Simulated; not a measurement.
## From the elastic tensor of TiCo$_{2}$ to moduli and sound speeds

The calculation used an electronic-structure code, DFT PBEsol, scalar-relativistic, plane waves, PAW. Settings: 420 eV plane-wave cutoff, Γ-centred 10×10×10 mesh, Fermi-Dirac smearing of 0.15 eV. No spin polarisation.

It takes space group Fd-3m (No. 227, cubic). The conventional cell has a = 6.561 Å, b = 6.561 Å, c = 6.561 Å, α = 90.00°, β = 90.00°, γ = 90.00°. Around Ti (site symmetry -43m) lie 12 Co at 2.72 Å and 4 Ti at 2.84 Å. Co (site symmetry -3m) is surrounded by 6 Co at 2.32 Å.

In a metal, frequencies and elastic constants depend on the k mesh and the smearing, soft modes and shear constants most. Spin polarisation was left out, and a magnetic state may lie lower.

Relaxed-ion constants (GPa, on the Cartesian axes of the calculation):
```
348.6 165.9 165.9   0.0   0.0   0.0
165.9 348.6 165.9   0.0   0.0   0.0
165.9 165.9 348.6   0.0   0.0   0.0
  0.0   0.0   0.0 134.0   0.0   0.0
  0.0   0.0   0.0   0.0 134.0   0.0
  0.0   0.0   0.0   0.0   0.0 134.0
```

Density 7.794 g/cm³; 6 atoms in 70.62 Å³.

The values that follow are for a polycrystal of randomly turned grains, by Hill's mean where one number stands.

With S = C⁻¹: B_V = (C11+C22+C33+2(C12+C13+C23))/9, G_V = (C11+C22+C33−C12−C13−C23+3(C44+C55+C66))/15, 1/B_R = S11+S22+S33+2(S12+S13+S23), 15/G_R = 4(S11+S22+S33−S12−S13−S23)+3(S44+S55+S66); Hill is their mean. Then v_l = √((B+4G/3)/ρ), v_t = √(G/ρ), v_m = [(2/v_t³+1/v_l³)/3]^(−1/3) and Θ = (ħ/k_B)·v_m·(6π²n/V)^(1/3) for n atoms in the volume V; E = 9BG/(3B+G), ν = (3B−2G)/(2(3B+G)) and A^U = 5G_V/G_R + B_V/B_R − 6.

| Quantity | Value |
| --- | --- |
| Bulk modulus, Voigt / Reuss / Hill | 226.8 / 226.8 / 226.8 GPa |
| Shear modulus, Voigt / Reuss / Hill | 116.9 / 112.9 / 114.9 GPa |
| Young's modulus | 295 GPa |
| Poisson ratio | 0.283 |
| Pugh ratio B/G | 1.97 (over 1.75, the rule of thumb for ductile) |
| Universal anisotropy index | 0.18 |
| Longitudinal and transverse sound speeds | 6983 and 3840 m/s |
| Debye temperature from the mean sound speed | 560 K |

Cost: 1 run of about 4.1 core-minutes, on Oxide Virtual Turin-like Processor (Zen 5) (shared hosts).

The elastic tensor meets the stability conditions for a cubic crystal, so this nonmagnetic state resists any small homogeneous strain. Its stiffness probably comes from partly filled, hybridised Ti and Co d bands together with the tight packing of the Laves structure, where the Co–Co contacts of 2.32 Å are shorter than in elemental cobalt. Shear anisotropy is modest: C44 exceeds half the difference between C11 and C12, which makes ⟨111⟩ the stiffest direction in tension.

The Pugh ratio of 1.97 should not be read as a prediction of ductility. Laves phases are typically brittle at room temperature because their complex stacking hinders dislocation motion, which elastic constants do not capture. The lattice parameter is also shorter than measured for the cubic phase, probably through PBEsol overbinding of the 3d metal and possibly the missing magnetic expansion; the bulk modulus is then likely too high. Stability against the competing hexagonal Laves stackings remains untested.
